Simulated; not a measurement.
Crystal: TiRu.

```
Ru Ti
1.0
     3.06700    0.00000    0.00000
     0.00000    3.06700    0.00000
     0.00000    0.00000    3.06700
Ru Ti
1 1
Direct
  0.00000 0.00000 0.00000
  0.50000 0.50000 0.50000
```

Base run:

```yaml
Program: an electronic-structure code
Functional: r2SCAN50
Potentials_or_basis: built-in PAW
Cutoff: "500 eV (not typed: the program's choice for these potentials)"
k_mesh: 5 × 5 × 5
Occupations: fermi-dirac, width 0.05 eV
Spin: no spin polarisation
```

Its results: band gap on the k mesh 2.47 eV, indirect (least direct gap 3.66 eV); pressure -6.8 GPa.

Q: After a change of settings the same cell gave: band gap on the k mesh 0.74 eV, indirect (least direct gap 1.61 eV); pressure -1.4 GPa. Which change was it?
A. functional from r2SCAN50 to PBE0; cutoff from 500 eV (not typed: the program's choice for these potentials) to 420 eV (not typed: the program's choice for these potentials)
B. functional from r2SCAN50 to r2SCANh
C. functional from r2SCAN50 to HF; cutoff from 500 eV (not typed: the program's choice for these potentials) to 420 eV (not typed: the program's choice for these potentials)
D. functional from r2SCAN50 to B3LYP; cutoff from 500 eV (not typed: the program's choice for these potentials) to 420 eV (not typed: the program's choice for these potentials)

A: A.

Caveats: odd divisions of the mesh miss points on the zone boundary, where band edges often lie, so the gap on the mesh can be too wide; the PAW data sets come from PBE, with cores solved anew for the run's functional, which leaves a small shift of forces and pressure; the thresholds are loose for stress.

Run times: 10 timed runs behind this (inputs of 2 atoms) took 12 to 48 s of wall time each (median 20 s), on 2 threads of AMD EPYC (Zen 3) or AMD EPYC 7R13 (Zen 3), plus one NVIDIA H100 GPU for 8 of the runs. For example: r2SCANh single point, 13 s on one NVIDIA H100 GPU, with 2 threads; PBE0 single point, 48 s on 2 threads. The times give a sense of scale, and aren't a controlled comparison. The hosts were shared, so the times are rough. The program was a development build.
